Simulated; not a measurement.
# How much do the gradients of Na2TiO3 depend on the method?

Cell: a computed structure from the Materials Project (it need not be an observed phase), taken as it stands.

```cif
data_Na2TiO3
_symmetry_space_group_name_H-M 'C2/c'
_symmetry_Int_Tables_number 15
_cell_length_a 5.3052
_cell_length_b 9.1938
_cell_length_c 10.8426
_cell_angle_alpha 90.000
_cell_angle_beta 99.640
_cell_angle_gamma 90.000
loop_
_atom_site_label
_atom_site_type_symbol
_atom_site_symmetry_multiplicity
_atom_site_Wyckoff_symbol
_atom_site_fract_x
_atom_site_fract_y
_atom_site_fract_z
Na1 Na 8 f 0.2357 0.0790 0.4995
Na2 Na 4 c 0.2500 0.2500 0.0000
Na3 Na 4 e 0.5000 0.4159 0.2500
Ti9 Ti 4 e 0.5000 0.2491 0.7500
Ti10 Ti 4 e 0.5000 0.0830 0.2500
O13 O 8 f 0.1530 0.1030 0.1469
O14 O 8 f 0.4112 0.0846 0.8523
O15 O 8 f 0.3463 0.2274 0.3519
```

One atom of each set is listed; the run and its k-mesh use a cell of 24 atoms with edges of 5.31, 5.31, 10.84 Å.

First run. Computed with an electronic-structure code: DFT, PBE, plane waves and PAW, scalar-relativistic, 420 eV cutoff, Γ-centred 5×5×2 k-points, Fermi–Dirac smearing 0.02 eV.

| site | V_zz (10²¹ V/m²) | η |
| --- | --- | --- |
| Na1 | -1.52 | 0.51 |
| Na2 | -2.29 | 0.24 |
| Na3 | 0.96 | 0.00 |
| Ti9 | 0.75 | 0.04 |
| Ti10 | 0.65 | 0.18 |
| O13 | -1.06 | 0.20 |
| O14 | -0.97 | 0.17 |
| O15 | -0.98 | 0.05 |

Second run. The same atoms and settings, except that the functional is PBEsol.

Question: What does the second run give?

Answer: 

```csv
site,V_zz,η,change of V_zz
Na1,-1.44,0.50,+0.08
Na2,-2.18,0.24,+0.11
Na3,0.89,0.00,-0.07
Ti9,0.69,0.05,-0.06
Ti10,0.59,0.20,-0.06
O13,-0.94,0.23,+0.12
O14,-0.84,0.22,+0.13
O15,-0.86,0.06,+0.12
```

The largest change of V_zz is on O14, from -0.97 to -0.84. In per cent, |V_zz| changes by -7 to -5 on Na, -9 to -7 on Ti, -13 to -11 on O (all sites that start above 0.5).

Run times: of two timed runs behind this (inputs of 24 atoms), the shorter took 52 s of wall time and the longer 65 s, on one thread of Arm Neoverse V1. Launch command: `dft run input.yaml --threads 1 --pin off --max-ram 2560MiB --backend cpu --events-out ev --progress --plain --runs-dir out`. The hosts were shared with other jobs. The program was a development build.
